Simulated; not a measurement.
Crystal: AlIr.

```xyz
2
Lattice="2.9946 0.0000 0.0000 0.0000 2.9946 0.0000 0.0000 0.0000 2.9946" Properties=species:S:1:pos:R:3 pbc="T T T"
Ir    1.4973    1.4973    1.4973
Al    0.0000    0.0000    0.0000
```

The cell comes from a database or a generator and needn't be the stable form of this composition.

Base run:

- Program: an electronic-structure code
- Functional: PBE
- Potentials or basis: built-in PAW
- Cutoff: 600 eV
- Density cutoff: 2400 eV
- k mesh: 9 × 9 × 9
- Occupations: fermi-dirac, width 0.05 eV
- Spin: no spin polarisation

Its results: band gap on the k mesh none (metal or under the smearing width); pressure 4.9 GPa.

Q: The run is repeated on the same cell with these changes: cutoff from 600 eV to 420 eV (not typed: the program's choice for these potentials); k mesh from 9 × 9 × 9 to 6 × 6 × 6. What comes out?

A: Band gap on the k mesh none (metal or under the smearing width); pressure 5.9 GPa.

Of two timed runs behind this (PBE single point; inputs of 2 atoms), the shorter took 0.56 s of wall time and the longer 0.84 s, on 2 threads of Intel Xeon at 2.7 GHz. The hosts were shared, so the times are rough. The program was a development build.
